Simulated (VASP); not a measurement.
# AlP, band structure: which settings are enough?

AlP, F-43m (no. 216), 2 atoms in the cell. TB-mBJ; PAW potentials P, Al (PBE set). VASP 6.6.1.

Wanted: band energies at the path's corners within 0.02 eV; smallest gap over path and mesh within 0.01 eV.

What the run is for: bands; Route: KPOINTS_OPT.

Caution: the series after EDIFF ran at its loose choice, so their scatter is partly unfinished convergence.

Band energies at the path's corners: the two highest filled and two next bands alone, counted from the valence top.

POSCAR:
```
AlP
1.0
    0.0000000000      2.7255000000      2.7255000000
    2.7255000000      0.0000000000      2.7255000000
    2.7255000000      2.7255000000      0.0000000000
P Al
1 1
Direct
    0.7500000000      0.7500000000      0.7500000000
    0.0000000000      0.0000000000      0.0000000000
```

The series start from Plane-wave cutoff (eV): 290; k-point mesh: 6 × 6 × 6; Electronic threshold (eV): 1e-6; Precision mode (PREC): Accurate; Bands in all (NBANDS): 16; Aspherical gradient terms in the spheres (LASPH): yes. Each series keeps the choices made before it, and each single choice may use up half of a tolerance. Times cover all steps of a run.

## Plane-wave cutoff (eV)

| Plane-wave cutoff (eV) | Band energies at the path's corners, largest deviation (eV) | Smallest gap over path and mesh (eV) | Time (s) |
|---|---|---|---|
| 200 | 0.012 | 2.383 | 10 |
| 260 | 0.009 | 2.401 | 14 |
| 290 | 0.009 | 2.401 | 15 |
| 330 | 0.007 | 2.399 | 16 |
| 410 | 0.002 | 2.396 | 31 |
| 510 (reference) | 0.000 | 2.396 | 34 |

Chosen: 290, the loosest value from which every tighter one stays within half of the tolerance.

## k-point mesh

| k-point mesh | Band energies at the path's corners, largest deviation (eV) | Smallest gap over path and mesh (eV) | Time (s) |
|---|---|---|---|
| 2 × 2 × 2 | 0.510 | 2.768 | 13 |
| 3 × 3 × 3 | 0.123 | 2.472 | 14 |
| 4 × 4 × 4 | 0.037 | 2.419 | 13 |
| 5 × 5 × 5 | 0.012 | 2.405 | 14 |
| 6 × 6 × 6 | 0.004 | 2.401 | 15 |
| 7 × 7 × 7 | 0.001 | 2.399 | 16 |
| 9 × 9 × 9 (reference) | 0.000 | 2.399 | 22 |

Chosen: 6 × 6 × 6.

## Electronic threshold (eV)

| Electronic threshold (eV) | Band energies at the path's corners, largest deviation (eV) | Smallest gap over path and mesh (eV) | Time (s) |
|---|---|---|---|
| 0.001 | 0.045 | 2.353 | 5.8 |
| 0.0001 | 0.000 | 2.401 | 9.5 |
| 1e-5 | 0.000 | 2.401 | 9.7 |
| 1e-6 | 0.000 | 2.401 | 13 |
| 1e-7 (reference) | 0.000 | 2.401 | 14 |

Chosen: 0.0001.

## Precision mode (PREC)

| Precision mode (PREC) | Band energies at the path's corners, largest deviation (eV) | Smallest gap over path and mesh (eV) | Time (s) |
|---|---|---|---|
| SingleN | 0.130 | 2.530 | 5.8 |
| Normal | 0.001 | 2.401 | 5.7 |
| Accurate (reference) | 0.000 | 2.401 | 9.5 |

Chosen: Normal.

## Bands in all (NBANDS)

| Bands in all (NBANDS) | Band energies at the path's corners, largest deviation (eV) | Smallest gap over path and mesh (eV) | Time (s) |
|---|---|---|---|
| 6 | 0.010 | 2.401 | 5.9 |
| 7 | 0.008 | 2.401 | 5.8 |
| 8 | 0.000 | 2.401 | 5.0 |
| 10 | 0.009 | 2.400 | 3.7 |
| 16 | 0.000 | 2.401 | 5.7 |
| 26 (reference) | 0.000 | 2.401 | 7.4 |

Chosen: 6.

## Aspherical gradient terms in the spheres (LASPH)

| Aspherical gradient terms in the spheres (LASPH) | Band energies at the path's corners, largest deviation (eV) | Smallest gap over path and mesh (eV) | Time (s) |
|---|---|---|---|
| yes | 0.000 | 2.401 | 5.9 |
| no | 0.000 | 2.401 | 2.8 |

Chosen: yes; no would be accurate enough too and is faster here.

## All choices together

| Input | Band energies at the path's corners, largest deviation (eV) | Smallest gap over path and mesh (eV) |
|---|---|---|
| the program's defaults (naive) | 0.045 | 2.415 |
| chosen settings | 0.017 | 2.401 |
| reference settings throughout | 0.000 | 2.394 |

The tolerance is met.

## The input

INCAR.step1:
```
ISMEAR = 0 ; SIGMA = 0.03
LWAVE = T ; LCHARG = F
NBANDS = 6 ; PREC = Normal
LASPH = T ; LREAL = F
ALGO = Normal ; EDIFF = 1E-4
NELM = 120 ; GGA_COMPAT = F
ENCUT = 290 ; EFERMI = MIDGAP
GGA = PE
```

INCAR.step2, as INCAR.step1 but for:
```
- LWAVE = T
- GGA = PE
+ METAGGA = MBJ
+ LWAVE = F
+ LMIXTAU = T
+ ISTART = 1
```

KPOINTS:
```
Automatic mesh
0
Gamma
  6 6 6
  0 0 0
```

KPOINTS_OPT:
```
path GXWKGLUWLK,UX
5
line-mode
reciprocal
 0.0000000000  0.0000000000  0.0000000000  G
 0.5000000000  0.0000000000  0.5000000000  X

 0.5000000000  0.0000000000  0.5000000000  X
 0.5000000000  0.2500000000  0.7500000000  W

 0.5000000000  0.2500000000  0.7500000000  W
 0.3750000000  0.3750000000  0.7500000000  K

 0.3750000000  0.3750000000  0.7500000000  K
 0.0000000000  0.0000000000  0.0000000000  G

 0.0000000000  0.0000000000  0.0000000000  G
 0.5000000000  0.5000000000  0.5000000000  L

 0.5000000000  0.5000000000  0.5000000000  L
 0.6250000000  0.2500000000  0.6250000000  U

 0.6250000000  0.2500000000  0.6250000000  U
 0.5000000000  0.2500000000  0.7500000000  W

 0.5000000000  0.2500000000  0.7500000000  W
 0.5000000000  0.5000000000  0.5000000000  L

 0.5000000000  0.5000000000  0.5000000000  L
 0.3750000000  0.3750000000  0.7500000000  K

 0.6250000000  0.2500000000  0.6250000000  U
 0.5000000000  0.0000000000  0.5000000000  X
```

Commands (each step's output is kept before the next begins):
```
cat potpaw_PBE.64/P/POTCAR potpaw_PBE.64/Al/POTCAR > POTCAR
cp INCAR.step1 INCAR
mpirun -np 1 vasp_std > vasp.out
cp INCAR.step2 INCAR
mpirun -np 1 vasp_std > vasp.out
```

Limits: 5 points a segment give these numbers, but are too few to draw the bands.

The chosen input took VASP 6.6.1 5.9 s on 1 core (Intel Xeon 6975P-C (Granite Rapids)), a shared host.

## An input that fails: damping step far too long

The electronic loop stops at its limit of 79 steps.

Changes against the starting input:
```
- ALGO = Normal
- NELM = 120
+ ALGO = Damped
+ NELM = 79
+ TIME = 4.0
```
